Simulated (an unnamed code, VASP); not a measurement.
# Cross-check of Ga2O3 (C2/m) between VASP and the unnamed code

Wanted: the spread between two codes on one cell, functional and k mesh. Of the first pair: The structure shown is the end of the unnamed-code relaxation below.

Main program and level: unnamed code; plane waves, with VASP 6.6.1 beside it; PBEsol.

## Step 1: The structure

The cell holds 60 atoms: 24 Ga and 36 O. Its edges and angles: a = 12.278 Å, b = 9.142 Å, c = 5.810 Å, α = 90.0°, β = 103.7°, γ = 90.0°.

## Step 2: unnamed code: relaxation, PBEsol

The unnamed code runs on its PAW soft_1 files.

This run makes the geometry at which the two programs are then compared.

input.yaml

```yaml
crystal:
  lattice:
    - [12.2779582, 0.0, 0.00786887]
    - [0.0, 9.1418946, 0.0]
    - [-1.38022688, 0.0, 5.64395761]
  atoms:
    - { symbol: Ga, position: [0.341276, 0.0, 0.68544] }
    - { symbol: Ga, position: [0.841276, 0.1666666666667, 0.68544] }
    - { symbol: Ga, position: [0.158724, 0.1666666666667, 0.31456] }
    - { symbol: Ga, position: [0.658724, 0.0, 0.31456] }
    - { symbol: Ga, position: [0.409492, 0.1666666666667, 0.204603] }
    - { symbol: Ga, position: [0.909492, 0.0, 0.204603] }
    - { symbol: Ga, position: [0.090508, 0.0, 0.795397] }
    - { symbol: Ga, position: [0.590508, 0.1666666666667, 0.795397] }
    - { symbol: O, position: [0.003788, 0.1666666666667, 0.744085] }
    - { symbol: O, position: [0.503788, 0.0, 0.744085] }
    - { symbol: O, position: [0.496212, 0.0, 0.255915] }
    - { symbol: O, position: [0.996212, 0.1666666666667, 0.255915] }
    - { symbol: O, position: [0.326787, 0.1666666666667, 0.437239] }
    - { symbol: O, position: [0.826787, 0.0, 0.437239] }
    - { symbol: O, position: [0.173213, 0.0, 0.562761] }
    - { symbol: O, position: [0.673213, 0.1666666666667, 0.562761] }
    - { symbol: O, position: [0.165274, 0.0, 0.109527] }
    - { symbol: O, position: [0.665274, 0.1666666666667, 0.109527] }
    - { symbol: O, position: [0.334726, 0.1666666666667, 0.890473] }
    - { symbol: O, position: [0.834726, 0.0, 0.890473] }
    - { symbol: Ga, position: [0.341276, 0.3333333333333, 0.68544] }
    - { symbol: Ga, position: [0.841276, 0.5, 0.68544] }
    - { symbol: Ga, position: [0.158724, 0.5, 0.31456] }
    - { symbol: Ga, position: [0.658724, 0.3333333333333, 0.31456] }
    - { symbol: Ga, position: [0.409492, 0.5, 0.204603] }
    - { symbol: Ga, position: [0.909492, 0.3333333333333, 0.204603] }
    - { symbol: Ga, position: [0.090508, 0.3333333333333, 0.795397] }
    - { symbol: Ga, position: [0.590508, 0.5, 0.795397] }
    - { symbol: O, position: [0.003788, 0.5, 0.744085] }
    - { symbol: O, position: [0.503788, 0.3333333333333, 0.744085] }
    - { symbol: O, position: [0.496212, 0.3333333333333, 0.255915] }
    - { symbol: O, position: [0.996212, 0.5, 0.255915] }
    - { symbol: O, position: [0.326787, 0.5, 0.437239] }
    - { symbol: O, position: [0.826787, 0.3333333333333, 0.437239] }
    - { symbol: O, position: [0.173213, 0.3333333333333, 0.562761] }
    - { symbol: O, position: [0.673213, 0.5, 0.562761] }
    - { symbol: O, position: [0.165274, 0.3333333333333, 0.109527] }
    - { symbol: O, position: [0.665274, 0.5, 0.109527] }
    - { symbol: O, position: [0.334726, 0.5, 0.890473] }
    - { symbol: O, position: [0.834726, 0.3333333333333, 0.890473] }
    - { symbol: Ga, position: [0.341276, 0.6666666666667, 0.68544] }
    - { symbol: Ga, position: [0.841276, 0.8333333333333, 0.68544] }
    - { symbol: Ga, position: [0.158724, 0.8333333333333, 0.31456] }
    - { symbol: Ga, position: [0.658724, 0.6666666666667, 0.31456] }
    - { symbol: Ga, position: [0.409492, 0.8333333333333, 0.204603] }
    - { symbol: Ga, position: [0.909492, 0.6666666666667, 0.204603] }
    - { symbol: Ga, position: [0.090508, 0.6666666666667, 0.795397] }
    - { symbol: Ga, position: [0.590508, 0.8333333333333, 0.795397] }
    - { symbol: O, position: [0.003788, 0.8333333333333, 0.744085] }
    - { symbol: O, position: [0.503788, 0.6666666666667, 0.744085] }
    - { symbol: O, position: [0.496212, 0.6666666666667, 0.255915] }
    - { symbol: O, position: [0.996212, 0.8333333333333, 0.255915] }
    - { symbol: O, position: [0.326787, 0.8333333333333, 0.437239] }
    - { symbol: O, position: [0.826787, 0.6666666666667, 0.437239] }
    - { symbol: O, position: [0.173213, 0.6666666666667, 0.562761] }
    - { symbol: O, position: [0.673213, 0.8333333333333, 0.562761] }
    - { symbol: O, position: [0.165274, 0.6666666666667, 0.109527] }
    - { symbol: O, position: [0.665274, 0.8333333333333, 0.109527] }
    - { symbol: O, position: [0.334726, 0.8333333333333, 0.890473] }
    - { symbol: O, position: [0.834726, 0.6666666666667, 0.890473] }
basis:
  ecutwfc: 420.0
  ecutrho_ratio: 4
  xc_grid: 2
  fft_grid_basis: typed
  precision: f64
kpoints:
  mp_grid: { grid: [1, 1, 2], shift: [0.25, 0.25, 0.25] }
hamiltonian:
  xc: pbesol
  pseudopotentials:
    kind: paw
    xc_functional: pbe
    paw: { folder: soft_1, O: "soft_1/O.paw", Ga: "soft_1/Ga.paw" }
scf:
  max_iter: 80
  self_checks: high
  occupations: { method: fixed }
relax:
  f_tol: 0.02
  max_steps: 60
output:
  forces: true
checkpoint:
  write: "../host.relax.run"
  compress: false
  write_wavefunctions: true
  write_every: 100000
```

On the command line:

```
$ dft run input.yaml --threads 32 --pin off --max-ram 84787MiB --backend cuda --events-out ev --progress --plain --runs-dir out --max-vram 78GiB
```

Numbers of over 12 decimals in the logs are rounded to 6 here.

What it wrote:

```text
Warning: crystal.symmetry: narrowed to the stabiliser of the k-point mesh — unitary ops 24 → 12; excluded 12 operations that carry the 1×1×2 mesh (shift [0.25, 0.25, 0.25]) neither onto itself nor onto its reverse (the run samples exactly the mesh kpoints.mp_grid names, as under crystal.symmetry.detect: false, and its converged state has the mesh's symmetry, not the crystal's; ε∞, the Born charges and the force const
Engine: dft, aarch64-unknown-linux-gnu
Pseudopotentials: kind: paw
Pseudopotential: Ga, paw, valence charge 13, recommended cutoff 420 eV (normal), soft_1/Ga.paw
Pseudopotential: O, paw, valence charge 6, recommended cutoff 420 eV (normal), soft_1/O.paw
Functional definition: PBEsol
  exchange = pbesol_x
  correlation = pbesol_c
device memory: the entry about to start is reckoned to put 5.4 GiB on a device that reports 183.4 GiB free (of which the cap on the GPU budget leaves the run 78.0 GiB)
GPU FFT provider: cuFFT
GPU libraries: cuBLAS 13.8.1, cuFFT 12.4.0, cuSOLVER 12.3.2
Crystal: 60 atoms, lattice volume = 633.599 Å³
Basis set: ecut = 420 eV, 12373 PW (Γ), exchange–correlation on 180×128×80 points (8 copies of the dense FFT grid, shifted against one another)
Bands: 324, of which v1, the nominal top of the filled ones, is band 264 counted from 1 (263 counted from 0)
Symmetry: 12 space group operations
k-points: 2
Non-local potential: Ga, projectors of the file, l = 0: 2, l = 1: 2, l = 2: 3, l = 3: 1
Non-local potential: O, projectors of the file, l = 0: 2, l = 1: 2, l = 2: 1
PAW form: soft (Blöchl's): semilocal exchange-correlation on the pseudo side does not see the compensation charge
PAW frozen core: Ga, regenerated for the run's functional, and the local potential with it (the file was generated under x = pbe(κ = 0.804, μ = 0.219515), c = pbe(β = 0.066725))
PAW frozen core: O, regenerated for the run's functional, and the local potential with it (the file was generated under x = pbe(κ = 0.804, μ = 0.219515), c = pbe(β = 0.066725))
PAW one-centre angular grid: Ga, 590 points (default); XC on 64 Gauss nodes
PAW one-centre angular grid: O, 110 points (default); XC on 64 Gauss nodes
Initial density: superposition of atomic densities (chi_scale 0.1, normalization cell, long waves kept (reshape's long-wave potential 0.04 eV rms))
Initial wavefunctions: pseudopotential atomic-orbital guess
GPU buffer pool allocated for 230400 grid points (all kernels)
GPU transforms: local potential and band sums: pruned to the plane-wave sphere, on 81×64×40
Functional: x = pbesol(κ = 0.804, μ = 0.123457), c = pbesol(β = 0.046)
SCF iter   1: F=—  HF=-110064.592419 eV  |Δ(HF+E_count)|=         —  Δρ=1.16e-1  dr2=3.87e1  Hψ=1718
preconditioner: auto → Resta (q_TF=auto, 2.647 Å⁻¹)  ε∞=4.3  [insulator: Δε(μ)=3.538 eV  Ē_g=18.696 eV  n_scr=202 (ndim 8)  ℏωp=33.9 eV  f_vac=0.000  ε∞_Penn≈4.3]
SCF iter   2: F=—  HF=-110054.775342 eV  |Δ(HF+E_count)|=    9.82e0  Δρ=5.24e-2  dr2=8.17e0  Hψ=1171
SCF iter   3: F=—  HF=-110051.603173 eV  |Δ(HF+E_count)|=    3.17e0  Δρ=1.52e-2  dr2=1.08e0  Hψ=1003
SCF iter   4: F=—  HF=-110051.136397 eV  |Δ(HF+E_count)|=   4.67e-1  Δρ=4.56e-3  dr2=1.05e-1  Hψ=999
SCF iter   5: F=—  HF=-110051.207045 eV  |Δ(HF+E_count)|=   7.06e-2  Δρ=2.68e-3  dr2=2.87e-2  Hψ=1063
SCF iter   6: F=—  HF=-110051.215995 eV  |Δ(HF+E_count)|=   8.95e-3  Δρ=3.79e-4  dr2=7.83e-4  Hψ=1114
SCF iter   7: F=—  HF=-110051.217107 eV  |Δ(HF+E_count)|=   1.11e-3  Δρ=1.41e-4  dr2=1.04e-4  Hψ=1149
SCF iter   8: F=—  HF=-110051.217129 eV  |Δ(HF+E_count)|=   2.12e-5  Δρ=1.10e-4  dr2=5.44e-5  Hψ=1067
SCF iter   9: F=-110051.217115 eV  HF=-110051.217117 eV  |Δ(HF+E_count)|=   1.17e-5  Δρ=2.66e-5  dr2=3.27e-6  Hψ=2162
SCF 1 converged in 9 iterations: F = -110051.217115 eV  dr2 = 3.27e-6
  greatest PAW one-centre occupation: 0.998 electrons in one spin orbital (limit 2), on the Ga atom at site 43 (counted from 0), in its partial waves of l = 2
relax step   1: F+E_penalty+E_count = -110051.21711537 eV  Δ(F+E_penalty+E_count) = +0.000e0 eV  max|allowed force component| = 4.377e-3 eV/Å  Δτ_max = 0.0000 Å  (9 SCF iters, dr2 threshold 1.00e-5 eV, accepted)
device memory: the entry about to start is reckoned to put 5.3 GiB (of the 5.4 GiB reckoned in all, the device holds 0.1 GiB already) on a device that reports 176.8 GiB free (of which the cap on the GPU budget leaves the run 77.9 GiB)
GPU FFT provider: cuFFT
GPU libraries: cuBLAS 13.8.1, cuFFT 12.4.0, cuSOLVER 12.3.2
Initial density: handed on by an earlier stage of this run
Initial wavefunctions: those handed on with the density
GPU buffer pool allocated for 230400 grid points (all kernels)
GPU transforms: local potential and band sums: pruned to the plane-wave sphere, on 81×64×40
iter 1 solved again at ethr=6.19e-10 eV; its pass at ethr=3.10e-3 eV (dr2=3.27e-6 eV) is discarded
SCF iter   1: F=—  HF=-110051.216861 eV  |Δ(HF+E_count)|=         —  Δρ=2.66e-5  dr2=3.27e-6  Hψ=1681
preconditioner: auto → Resta (q_TF=auto, 2.647 Å⁻¹)  ε∞=4.7  [insulator: Δε(μ)=3.186 eV  Ē_g=17.600 eV  n_scr=202 (ndim 8)  ℏωp=33.9 eV  f_vac=0.011  ε∞_Penn≈4.7]
SCF iter   2: F=—  HF=-110051.217117 eV  |Δ(HF+E_count)|=   2.56e-4  Δρ=8.39e-6  dr2=4.64e-7  Hψ=1067
SCF iter   3: F=—  HF=-110051.217117 eV  |Δ(HF+E_count)|=   1.69e-7  Δρ=5.40e-6  dr2=1.96e-7  Hψ=1712
SCF iter   4: F=-110051.217117 eV  HF=-110051.217117 eV  |Δ(HF+E_count)|=   1.85e-7  Δρ=1.59e-6  dr2=1.85e-8  Hψ=1712
SCF 2 converged in 4 iterations: F = -110051.217117 eV  dr2 = 1.85e-8
relax step   2: F+E_penalty+E_count = -110051.21711714 eV  Δ(F+E_penalty+E_count) = -1.777e-6 eV  max|allowed force component| = 4.315e-3 eV/Å  Δτ_max = 0.0000 Å  (4 SCF iters, accepted)
device memory: the entry about to start is reckoned to put 6.5 GiB (of the 6.6 GiB reckoned in all, the device holds 0.1 GiB already) on a device that reports 176.7 GiB free (of which the cap on the GPU budget leaves the run 77.9 GiB)
NSCF: frozen V_eff on 2 k-points
the band table was solved once a step of the walk had ended and its energy, with any forces and stress, was formed, with the checks that follow a solve (2741 applications of the Hamiltonian). They found nothing against the state; the energy, forces and stress were not computed again (output.eigenvalues in the input reference)
SCF converged after 4 iterations
Free energy (F): -110051.217117 eV
Harris-Foulkes:  -110051.217117 eV  (|F-HF|=1.33e-8)
Internal energy: -110051.217117 eV  (E = F + TS)
E sigma→0 (E₀):  -110051.217117 eV
Fermi energy:    7.857059 eV
--- Per-component energies (eV) ---
  E_band       = -705.089973
  E_kinetic    = 8757.243591
  E_local      = -42036.895772  (includes V_loc(G=0)·N_el)
  E_nonlocal   = -166.327987
  E_hartree    = 24519.453306
  E_xc         = -4018.937728
  E_vxc        = -4575.308842  (∫ρ·V_xc dr)
  E_paw        = -52729.632989  (= ΣΔE_a)
  E_vpaw       = -11722.726357  (= ΣTr[D̂ρ^β])
  E_aug_tail   = 0.022090  (compensation charges beyond the density's cutoff)
  E_ewald      = -44398.123492
  E_core_change = 21.981864  (= ΣΔE_core)
  E_smearing   = -0.000000  (= −TS)
  E_closure    = -0.000000  (closes the sum)
  Σ components = -110051.217117   (vs F -110051.217117, Δ=0.00e0)
--- Forces (eV/Å), atoms counted from 1 ---
  atom   1  Ga    -0.00211440    -0.00007309     0.00431456
  atom   2  Ga    -0.00211440    -0.00007309     0.00431456
  atom   3  Ga     0.00211440     0.00007309    -0.00431456
  atom   4  Ga     0.00211440     0.00007309    -0.00431456
  atom   5  Ga     0.00196955    -0.00060005     0.00293799
  atom   6  Ga     0.00196955    -0.00060005     0.00293799
  [... 54 more lines of this table ...]
  max |Σ_I F_I| component: 4.34e-18 eV/Å
--- Band table (eV) ---
  k-point 0: bands = ["-10.8096", "-10.6606", "-10.4456", "-10.3162", "-10.1603", "-9.9313", "-9.9267", "-9.9160", "-9.8526", "-9.7539", "-9.7335", "-9.7278", "-9.6638", "-9.6143", "-9.5849", "-9.5822
  k-point 1: bands = ["-10.6745", "-10.4707", "-10.3321", "-10.1793", "-10.1541", "-10.0128", "-9.9425", "-9.8821", "-9.8583", "-9.8066", "-9.7407", "-9.7390", "-9.7043", "-9.6831", "-9.6046", "-9.595
--- Relaxed structure (2 steps of the walk, 2 accepted, 0 SCFs on fresh bases) ---
  F+E_penalty+E_count = -110051.21711714 eV   max|allowed force component| = 4.315e-3 eV/Å
  atoms:
    - { symbol: Ga, position: [0.341276, 0.0, 0.68544] }
    - { symbol: Ga, position: [0.841276, 0.166667, 0.68544] }
    - { symbol: Ga, position: [0.158724, 0.166667, 0.314560] }
    - { symbol: Ga, position: [0.658724, 0.0, 0.31456] }
    - { symbol: Ga, position: [0.409492, 0.166667, 0.204603] }
    - { symbol: Ga, position: [0.909492, 0.0, 0.204603] }
  [... 54 more lines of this table ...]
```

It took 2.3 s on 1 × NVIDIA GB200 (shared by up to 2 runs) with 32 threads of Arm Neoverse V2, shared host; peak memory 1.4 GiB.

## Step 3: VASP: single point, PBEsol, pair 1

The same cell, functional and mesh now go to VASP, with its own data sets.

Lines of VASP's logs that name or quote its potential files are left out.

INCAR

```
SYSTEM = Ga2O3
PREC = Accurate
ENCUT = 520
EDIFF = 1E-06
NELM = 120
ISMEAR = 0
SIGMA = 0.01
LREAL = Auto
ALGO = Normal
GGA = PS
NBANDS = 320
LORBIT = 11
LWAVE = .FALSE.
LCHARG = .FALSE.
ISIF = 2
ISYM = 2
LASPH = .TRUE.
GGA_COMPAT = .FALSE.
EFERMI = MIDGAP
KPAR = 2
NCORE = 2
```

POSCAR

```
Ga2O3
1.0
   12.2779582000      0.0000000000      0.0078688700
    0.0000000000      9.1418946000      0.0000000000
   -1.3802268800      0.0000000000      5.6439576100
Ga O
24 36
Direct
    0.3412800000      1.0000000000      0.6854400000
    0.8412800000      0.1666666667      0.6854400000
    0.1587200000      0.1666666667      0.3145600000
    0.6587200000      1.0000000000      0.3145600000
    0.4094900000      0.1666666667      0.2046000000
    0.9094900000      1.0000000000      0.2046000000
    0.0905100000      1.0000000000      0.7954000000
    0.5905100000      0.1666666667      0.7954000000
    0.3412800000      0.3333333333      0.6854400000
    0.8412800000      0.5000000000      0.6854400000
    0.1587200000      0.5000000000      0.3145600000
    0.6587200000      0.3333333333      0.3145600000
    0.4094900000      0.5000000000      0.2046000000
    0.9094900000      0.3333333333      0.2046000000
    0.0905100000      0.3333333333      0.7954000000
    0.5905100000      0.5000000000      0.7954000000
    0.3412800000      0.6666666667      0.6854400000
    0.8412800000      0.8333333333      0.6854400000
    0.1587200000      0.8333333333      0.3145600000
    0.6587200000      0.6666666667      0.3145600000
    0.4094900000      0.8333333333      0.2046000000
    0.9094900000      0.6666666667      0.2046000000
    0.0905100000      0.6666666667      0.7954000000
    0.5905100000      0.8333333333      0.7954000000
    0.0037900000      0.1666666667      0.7440800000
    0.5037900000      1.0000000000      0.7440800000
    0.4962100000      1.0000000000      0.2559200000
    0.9962100000      0.1666666667      0.2559200000
    0.3267900000      0.1666666667      0.4372400000
    0.8267900000      1.0000000000      0.4372400000
    0.1732100000      1.0000000000      0.5627600000
    0.6732100000      0.1666666667      0.5627600000
    0.1652700000      1.0000000000      0.1095300000
    0.6652700000      0.1666666667      0.1095300000
    0.3347300000      0.1666666667      0.8904700000
    0.8347300000      1.0000000000      0.8904700000
    0.0037900000      0.5000000000      0.7440800000
    0.5037900000      0.3333333333      0.7440800000
    0.4962100000      0.3333333333      0.2559200000
    0.9962100000      0.5000000000      0.2559200000
    0.3267900000      0.5000000000      0.4372400000
    0.8267900000      0.3333333333      0.4372400000
    0.1732100000      0.3333333333      0.5627600000
    0.6732100000      0.5000000000      0.5627600000
    0.1652700000      0.3333333333      0.1095300000
    0.6652700000      0.5000000000      0.1095300000
    0.3347300000      0.5000000000      0.8904700000
    0.8347300000      0.3333333333      0.8904700000
    0.0037900000      0.8333333333      0.7440800000
    0.5037900000      0.6666666667      0.7440800000
    0.4962100000      0.6666666667      0.2559200000
    0.9962100000      0.8333333333      0.2559200000
    0.3267900000      0.8333333333      0.4372400000
    0.8267900000      0.6666666667      0.4372400000
    0.1732100000      0.6666666667      0.5627600000
    0.6732100000      0.8333333333      0.5627600000
    0.1652700000      0.6666666667      0.1095300000
    0.6652700000      0.8333333333      0.1095300000
    0.3347300000      0.8333333333      0.8904700000
    0.8347300000      0.6666666667      0.8904700000
```

KPOINTS

```
Points of the shifted mesh
2
Reciprocal
 0.2500000000  0.2500000000  0.1250000000 1
 0.2500000000  0.2500000000  0.6250000000 1
```

The projector-augmented-wave data sets are Ga_d and O (PBE family, release 64).

On the command line:

```
$ mpirun -np 16 vasp_std
```

What it wrote:

```text
[banner, memory and clock lines left out]
running   16 mpi-ranks, on    1 nodes
[...]
|                                                                             |
|               ----> ADVICE to this user running VASP <----                  |
|                                                                             |
|     You enforced a specific xc type in the INCAR file but a different       |
|     [... a line on the potential file left out ...]
|     I HOPE YOU KNOW WHAT YOU ARE DOING!                                     |
|                                                                             |

 LDA part: xc-table for (Slater+PW92), standard interpolation
 POSCAR, INCAR and KPOINTS ok, starting setup
[...]
entering main loop
       N       E                     dE             d eps       ncg     rms          rms(c)
DAV:   1     0.112090030556E+05    0.11209E+05   -0.17942E+05  1312   0.303E+03
DAV:   2     0.252428066617E+04   -0.86847E+04   -0.80849E+04  1280   0.893E+02
DAV:   3    -0.715321862203E+02   -0.25958E+04   -0.24351E+04  1616   0.338E+02
DAV:   4    -0.405390868768E+03   -0.33386E+03   -0.32587E+03  1560   0.128E+02
[...]
DAV:  16    -0.383413419563E+03    0.34930E-05   -0.40572E-05  1816   0.291E-02    0.971E-03
DAV:  17    -0.383413419774E+03   -0.21102E-06   -0.12813E-05  1480   0.178E-02    0.557E-03
DAV:  18    -0.383413419398E+03    0.37535E-06   -0.36042E-06  1200   0.120E-02
   1 F= -.38341342E+03 E0= -.38341342E+03  d E =0.000000E+00
```

Parts of OUTCAR (step 3):

```text
  Total        0.8818786      1.6068078      1.1660241      0.0000000      0.0000000     -0.0264688
  in kB        2.2300017      4.0631265      2.9485190      0.0000000      0.0000000     -0.0669316
  external PRESSURE =       3.0805491 kB  Pullay stress =       0.0000000 kB

 POSITION                                       TOTAL-FORCE (eV/Angst)
 -----------------------------------------------------------------------------------
      3.24416      0.00000      3.87128         0.010475      0.000000      0.019683
      9.38314      1.52365      3.87521         0.010475      0.000000      0.019683
      1.51459      1.52365      1.77661        -0.010475      0.000000     -0.019683
      7.65357      0.00000      1.78055        -0.010475      0.000000     -0.019683
      4.74531      1.52365      1.15798        -0.001701      0.000000      0.001024
     10.88429      0.00000      1.16191        -0.001701      0.000000      0.001024
      0.01345      0.00000      4.48992         0.001701      0.000000     -0.001024
      6.15242      1.52365      4.49385         0.001701      0.000000     -0.001024
      3.24416      3.04730      3.87128         0.010475     -0.000000      0.019683
      9.38314      4.57095      3.87521         0.010475      0.000000      0.019683
      1.51459      4.57095      1.77661        -0.010475      0.000000     -0.019683
      7.65357      3.04730      1.78055        -0.010475      0.000000     -0.019683
      4.74531      4.57095      1.15798        -0.001701      0.000000      0.001024
     10.88429      3.04730      1.16191        -0.001701      0.000000      0.001024
[...]
-----------------------------------------------------------------------------------
    total drift:                                0.000000      0.000000     -0.000000

  FREE ENERGIE OF THE ION-ELECTRON SYSTEM (eV)
  ---------------------------------------------------
  free  energy   TOTEN  =      -383.4134193984 eV

  energy  without entropy=     -383.4134193984  energy(sigma->0) =     -383.41341940

[... 2 further parts left out ...]
```

The run ends at a pressure of 0.31 GPa, with forces up to 0.022 eV/Å.

(Part 1 of 2 ends here.)

[Lines on the potential files, build, host, timing and source positions are cut from VASP's logs without a mark.]

[Logs are printed without paths, hosts, clocks, repeated set-up lines and the standing remarks that a program may print on its own settings, such as how far it seeks lower states.]

[Hosts, paths, dates, database ids (printed as entryN), source tags and the programs' standing remarks are cut or masked in the printed files.]

[VASP runs that did not converge can be left out without a line of their own.]
